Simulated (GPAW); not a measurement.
A run of GPAW 26.7.0 is set up as follows.

The input run.py:

```python
from ase.calculators.mixing import SumCalculator
from ase.filters import FrechetCellFilter
from ase.io import write
from ase.optimize import BFGS
from ase.spacegroup import crystal
from ase.units import GPa
from dftd3.ase import DFTD3
from gpaw import GPAW, PW

# Sb 2a
atoms = crystal(['Sb'],
                basis=[[0.0, 0.0, 0.0]],
                spacegroup=139, setting=1,  # I4/mmm
                cellpar=[3.15308037, 3.15308037, 5.42387686, 90.0, 90.0, 90.0],
                primitive_cell=True)

calc = GPAW(mode=PW(600),
            xc='MGGA_X_TPSS+MGGA_C_TPSS',
            kpts={'size': (8, 8, 8), 'gamma': True},
            occupations={'name': 'fermi-dirac', 'width': 0.05},
            nbands=15,
            convergence={'density': 1e-05, 'energy': 1e-05},
            eigensolver='davidson',
            maxiter=150,
            txt='gpaw.txt')
atoms.calc = SumCalculator([calc, DFTD3(method='tpss', damping='d3bj')])
opt = BFGS(FrechetCellFilter(atoms, scalar_pressure=2 * GPa), trajectory='relax.traj', logfile='-')
done = opt.run(fmax=0.01, steps=40)
calc.write('gs.gpw')
write('result.traj', atoms)
print('Converged:', done)
print('Cell:', atoms.cell.cellpar().round(4))
print('Volume:', round(atoms.get_volume(), 4))
print(atoms.get_scaled_positions().round(5))
```

Potentials or basis: GPAW PAW data sets (gpaw-data 1.2.1), pw.

The run is started by

```bash
$ OMP_NUM_THREADS=1 python run.py
```

Q: What does it give for the dispersion energy per atom?

A: -0.841 eV.

Q: Estimate the relaxed volume.

A: 24.54 Å³/atom.

Q: What does it give for the relaxed cell?

A: a = 3.403 Å, b = 3.403 Å, c = 3.403 Å, α = 126.67°, β = 126.67°, γ = 78.79°.

Final structure:
```yaml
crystal:
  lattice:
    - [-1.52721, 1.52721, 2.62994]
    - [1.52721, -1.52721, 2.62994]
    - [1.52721, 1.52721, -2.62994]
  atoms:
    - { symbol: Sb, position: [0.00000, 0.00000, 0.00000] }
```

Caveat: the real-space grid changes only in steps as the cell moves; the PAW data sets were made with another functional, which shifts forces and pressure a little; pairwise dispersion overbinds metals, which lowers pressure and volume. Spin-orbit coupling is left out, which matters for the levels of Sb.

Cost: the TPSS+D3(BJ) cell relaxation behind this took 3 min on one thread of Intel Xeon Platinum 8488C (Sapphire Rapids). The host was shared with other jobs.
